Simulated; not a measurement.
# TiGeSb (P4/nmm) under several functionals

Plane-wave DFT with scalar-relativistic PAW potentials. The same structure was relaxed (cell and atoms, symmetry kept) in separate runs at each level. No spin polarisation.

Q: How do the levels PBE, PBEsol, r2SCAN compare?

A:
| level | cutoff (eV) | k mesh | V (Å³/atom) | a (Å) | c (Å) | B0 (GPa) |
| --- | --- | --- | --- | --- | --- | --- |
| PBEsol | 420 | 10×10×6 | 18.329 | 3.674 | 8.146 | 111 |
| r2SCAN | 500 | 10×10×6 | 18.812 | 3.701 | 8.239 | 107 |
| PBE | 420 | 10×10×6 | 19.121 | 3.727 | 8.258 | 99 |

The usual order of volumes, PBEsol < PBE, holds here (18.329, 19.121 Å³/atom). As a rule PBEsol, built on the gradient expansion of slowly varying densities, lies between LDA and PBE; PBE's stronger gradient term for exchange weakens bonds. r2SCAN lies 1.6 % under PBE in volume. B0 goes from 110.9 to 98.6 GPa as the volume grows by 4.3 %; on one curve with B' = 4.5 the volume alone, B ∝ V^(−B'), would give 91.5 GPa, and the rest of the difference is the functional's own stiffness.

Time and hardware: 18 of the runs behind this (inputs of 6 atoms) needed 52 s to 7.3 min of wall time each (median 1.9 min), on one thread of various AMD EPYC and Arm Neoverse processors. The hosts were shared, so the times are rough. The program was a development build.
